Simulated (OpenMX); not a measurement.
The system is Rb2PdC2.

```
Pd Rb C
1.0
     5.35810    0.00000    0.00000
    -2.67905    4.64025    0.00000
     0.00000    0.00000    5.28880
Pd Rb C
1 2 2
Cartesian
  0.0000 0.0000 0.0000
  2.6791 1.5468 3.8212
  0.0000 3.0935 1.4676
  0.0000 0.0000 3.2743
  0.0000 0.0000 2.0145
```

```yaml
Program: OpenMX 3.8.5
Task: single point
Functional: PBE
Potentials_or_basis: OpenMX 2013 PBE set, Pd7.0-s3p2d2, Rb11.0-s3p2d2, C6.0-s2p2d1, grid cutoff 400 Ry
k_mesh: 7 × 7 × 5
Occupations: fermi-dirac, width 0.05 eV
Spin: no spin polarisation
```

On this cell: pressure 2.1 GPa; largest force 1.398 eV/Å; band gap on the k mesh 2.09 eV, direct.

The same run follows on a disturbed copy (atoms moved at random, drawn with an rms of 0.05 Å):

```xyz
5
Lattice="5.3581 0.0000 0.0000 -2.6791 4.6403 0.0000 0.0000 0.0000 5.2888" Properties=species:S:1:pos:R:3 pbc="T T T"
Pd    0.0154    0.0548    0.0346
Rb    2.6591    1.5807    3.7850
Rb    0.0071    3.0400    1.4466
C     0.0219   -0.0002    3.2542
C    -0.0010   -0.0066    1.9810
```

What does the disturbed cell give?

The energy moves by +8.9 meV/atom; pressure 1.9 GPa; largest force 1.376 eV/Å; band gap on the k mesh 2.05 eV, indirect (least direct gap 2.05 eV).

Forces on the atoms (eV/Å):
```
Pd  -0.035 -0.314 -1.339
Rb   0.070 -0.061  0.016
Rb  -0.016  0.162  0.026
C   -0.060  0.146  0.870
C    0.051  0.075  0.423
```

Caveats: an odd mesh through Γ misses points on the zone boundary, where band edges often lie; the basis of atomic orbitals isn't converged, which shifts pressures, moduli and gaps; forces of over 1 eV/Å show positions far from the minimum, so gaps and moduli don't describe the material at rest (some runs).

Cost: of two timed runs behind this (PBE single point; inputs of 5 atoms), the shorter took 7.6 min of wall time and the longer 8 min, on one thread of Arm Neoverse V1. Launch command: `openmx Rb2PdC2.dat -nt 1 > Rb2PdC2.std`. The hosts were shared with other jobs, which can slow a run.
